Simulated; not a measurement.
Density of states of NiO$_{2}$ (R-3m, a = 2.811 Å, b = 2.811 Å, c = 14.444 Å, α = 90.00°, β = 90.00°, γ = 120.00°), in states per eV and primitive cell, averaged over bins of 0.5 eV. Theory: DFT PBE+D3(BJ), scalar-relativistic, plane waves, PAW.

Plane waves to 420 eV, a k mesh through Γ of 12×12×12 on the computed 3-atom cell and Gaussian smearing (0.02 eV); no spin polarisation.

The cell is relaxed at this level. The states (both spins) are summed by tetrahedra on a 18×18×18 mesh at the self-consistent density. Energies are bin centres; the table starts no lower than −8 eV and ends at 6 eV, or lower where the solved bands end.

The gap is 1.00 eV at this level, with the zero inside it.

```csv
E − E_F (eV),total,O 2p,Ni 3d,O 2s,Ni 4s
-6.90,0.80,0.51,0.21,0.01,0.06
-6.40,2.22,1.37,0.72,0.03,0.07
-5.90,3.37,1.86,1.43,0.04,0.02
-5.40,3.36,1.89,1.31,0.09,0.05
-4.90,2.18,1.41,0.62,0.06,0.06
-4.40,2.82,1.60,1.10,0.06,0.03
-3.90,2.98,1.59,1.26,0.09,0.02
-3.40,1.79,1.01,0.74,0.01,0.01
-2.90,1.24,0.65,0.57,0.01,0.00
-2.40,1.97,1.03,0.91,0.02,0.01
-1.90,5.45,1.73,3.58,0.06,0.05
-1.40,4.57,2.29,2.19,0.03,0.02
-0.90,2.86,1.47,1.34,0.02,0.01
-0.40,0.41,0.19,0.20,0.00,0.00
0.10,0.00,0.00,0.00,0.00,0.00
0.60,1.00,0.49,0.47,0.04,0.00
1.10,4.46,2.42,1.92,0.09,0.00
1.60,2.54,1.50,1.02,0.01,0.00
2.10,0.00,0.00,0.00,0.00,0.00
2.60,0.00,0.00,0.00,0.00,0.00
3.10,0.00,0.00,0.00,0.00,0.00
3.60,0.00,0.00,0.00,0.00,0.00
4.10,0.00,0.00,0.00,0.00,0.00
4.60,0.00,0.00,0.00,0.00,0.00
5.10,0.00,0.00,0.00,0.00,0.00
5.60,0.00,0.00,0.00,0.00,0.00
```

The columns after the total are the Löwdin projections on the occupied valence shells of the potentials. The rest of the total lies in shells that are empty in the free atom, which aren't projected, and between the atoms.

A ferromagnetic start lost its moments in a first run, so spin was left out; other magnetic orders weren't tried.

Whether NiO2 exists in this form wasn't checked.

Time and hardware: a run of the PBE+D3(BJ) single point behind this (3 atoms in its input) took 2.1 min on one thread of Intel Xeon at 2.5 GHz (Skylake/Cascade Lake), with a peak memory of 0.51 GiB. Launch command: `dft run input.yaml --threads 1 --pin off --max-ram 2560MiB --backend cpu --events-out ev --progress --plain --runs-dir out`. The host was shared, so the time is rough. The program was a development build.
